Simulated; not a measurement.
# 17O nuclear quadrupole resonance in KPH2O4

Cell: a Materials Project structure (computed, not necessarily an observed phase), taken as it stands.

Space group P2_1/c (No. 14); a = 6.2009, b = 4.5595, c = 14.4859 Å, β = 92.03°.

| site | Wyckoff | site symmetry | x | y | z |
| --- | --- | --- | --- | --- | --- |
| K | 4e | 1 | 0.2330 | 0.4883 | 0.3658 |
| H5 | 2c | -1 | 0.0000 | 0.5000 | 0.0000 |
| H7 | 4e | 1 | 0.2607 | 0.9940 | 0.1840 |
| H11 | 2d | -1 | 0.5000 | 0.5000 | 0.0000 |
| P | 4e | 1 | 0.2609 | 0.4627 | 0.1246 |
| O17 | 4e | 1 | 0.3359 | 0.2988 | 0.6903 |
| O21 | 4e | 1 | 0.0956 | 0.1673 | 0.5519 |
| O25 | 4e | 1 | 0.1634 | 0.7948 | 0.6831 |
| O29 | 4e | 1 | 0.4662 | 0.9221 | 0.5775 |

One atom of each set is listed.

Level of theory: DFT, r2SCAN, plane waves and PAW, scalar-relativistic, 500 eV cutoff, Γ-centred 4×5×2 k-points, Fermi–Dirac smearing 0.02 eV.

17O: I = 5/2, Q = -25.58 mb (year-2017 value). Static lattice, zero field.

Question: Predict the zero-field 17O lines of each site.

Answer: For I = 5/2 and η = 0 the lines are 3|C_Q|/20 and twice that; η pulls their ratio below 2.

| site | atoms | V_zz (10²¹ V/m²) | C_Q (MHz) | η | line frequencies (MHz) |
| --- | --- | --- | --- | --- | --- |
| O17 | 4 | 11.48 | -7.10 | 0.63 | 1.45, 2.00 |
| O21 | 4 | 9.65 | -5.97 | 0.52 | 1.13, 1.71 |
| O25 | 4 | 8.82 | -5.46 | 0.20 | 0.852, 1.62 |
| O29 | 4 | 9.71 | -6.01 | 0.47 | 1.09, 1.73 |

At O17 V_zz runs parallel to the line that joins its two neighbours (within 6°). At O25 V_zz points along its bond to P (within 7°).

The largest force is 0.6 eV/Å, so the atoms aren't at the calculated equilibrium and relaxing them would move these values.

Run time: the run behind this (32 atoms in its input) took 3.5 min (wall time) on one thread of Arm Neoverse V1. The command was `dft run input.yaml --threads 1 --pin off --max-ram 2560MiB --backend cpu --events-out ev --progress --plain --runs-dir out`. The host was shared, and the program was a development build.
